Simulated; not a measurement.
Runs of the program on BaAs2Rh2. The structure is tetragonal, space group I4/mmm (No. 139). Conventional cell: a = 4.061 Å, b = 4.061 Å, c = 13.060 Å, α = 90.00°, β = 90.00°, γ = 90.00°. Around Ba (site symmetry 4/mmm) lie 8 As at 3.44 Å and 8 Rh at 3.85 Å. Around Rh (site symmetry -4m2) lie 4 As at 2.45 Å. As (site symmetry 4mm) has 4 Rh at 2.45 Å as nearest neighbours. The cell is a database's computed one.

```tsv
task	level	spin	cell	k mesh	cutoff (eV)	smearing	points for each segment of the path	gap on the mesh (eV)	pressure (GPa)	relaxed volume (Å³/atom)	largest force (eV/Å)
band structure	revPBE	off	as given	9 × 9 × 9	420	fermi-dirac 0.05 eV	14	none	3.2	-	0.46
band structure	r2SCAN	SOC, no magnetisation	as given	7 × 7 × 7	500	fermi-dirac 0.05 eV	14	none	(c)	-	(a)
single point	PBE	off	as given	9 × 9 × 9	420	gaussian 0.013 eV	-	none	1.4	-	0.39
band structure	BLYP	off	as given	9 × 9 × 9	420	fermi-dirac 0.05 eV	14	none	7.5	-	0.77
relaxation of cell and atoms	BLYP	off	relaxed	9 × 9 × 9	420	fermi-dirac 0.05 eV	-	none	0.0	(b)	-
single point	PBE	off	as given	9 × 9 × 9	420	gaussian 0.014 eV	-	none	1.4	-	0.39
relaxation of cell and atoms	revPBE	off	relaxed	9 × 9 × 9	420	fermi-dirac 0.05 eV	-	-	0.0	22.12	-
single point	PBE	off	as given	9 × 9 × 9	420	gaussian 0.012 eV	-	none	1.4	-	0.39
```

Alike in all rows: potentials or basis built-in PAW.

Fill in the values left out.

(a) 0.02; (b) 23.18; (c) -0.6.

Caveats: the PAW data sets come from PBE, with cores solved anew for the run's functional, which leaves a small shift of forces and pressure (some runs); spin-orbit coupling is left out, which moves the levels of the heavy elements (some runs); the plane-wave basis is chosen anew once the cell has moved, so the energies of steps on either side of that aren't comparable (some runs).

A k mesh can miss the band edges, and rows without SOC leave out spin-orbit coupling on As, Ba, Rh.

A gap of «none» marks a metal or a gap under the smearing width.

Wall times with 5 atoms in the input: PBE single point (3 runs), 4.2 to 4.3 s each; BLYP band structure, 8 s; revPBE band structure, 12 s; revPBE cell relaxation, 17 s; BLYP cell relaxation, 24 s; r2SCAN band structure with spin-orbit coupling, 2.4 min. They ran on 2 threads of AMD EPYC 9R45 (Zen 5). Launch command: `dft run input.yaml --threads 2 --pin off --max-ram 5632MiB --backend cpu --events-out ev --progress --plain --runs-dir out`. Each time covers all that its run computed. The hosts were shared, and the program was a development build.
